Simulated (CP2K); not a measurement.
TlCl:

```
Tl Cl
1.0
     3.83400    0.00000    0.00000
     0.00000    3.83400    0.00000
     0.00000    0.00000    3.83400
Tl Cl
1 1
Direct
  0.00000 0.00000 0.00000
  0.50000 0.50000 0.50000
```

Program: CP2K 2026.2. Alike in all runs: task band structure; potentials or basis POTENTIAL_UZH Tl GTH-PBE-q13, Cl GTH-PBE-q7; TZVP-MOLOPT-PBE-GTH basis; no spin polarisation; cell as given; k mesh 7 × 7 × 7; smearing fermi-dirac 0.05 eV.

Task: Order these runs on this cell by their pressure, lowest first.
A. level LDA
B. level r2SCAN
C. level BLYP
D. level PBE

Result: A (-2.7 GPa), B (-0.2 GPa), D (1.5 GPa), C (3.8 GPa).

Caveats: the basis of atomic orbitals isn't converged, which shifts pressures, moduli and gaps; the potentials were made for another functional, which shifts forces and pressure (some runs).

Run times: 4 timed runs behind this (inputs of 2 atoms) took 20 to 51 s of wall time each, on one thread of Arm Neoverse V2. The hosts were shared with other jobs.
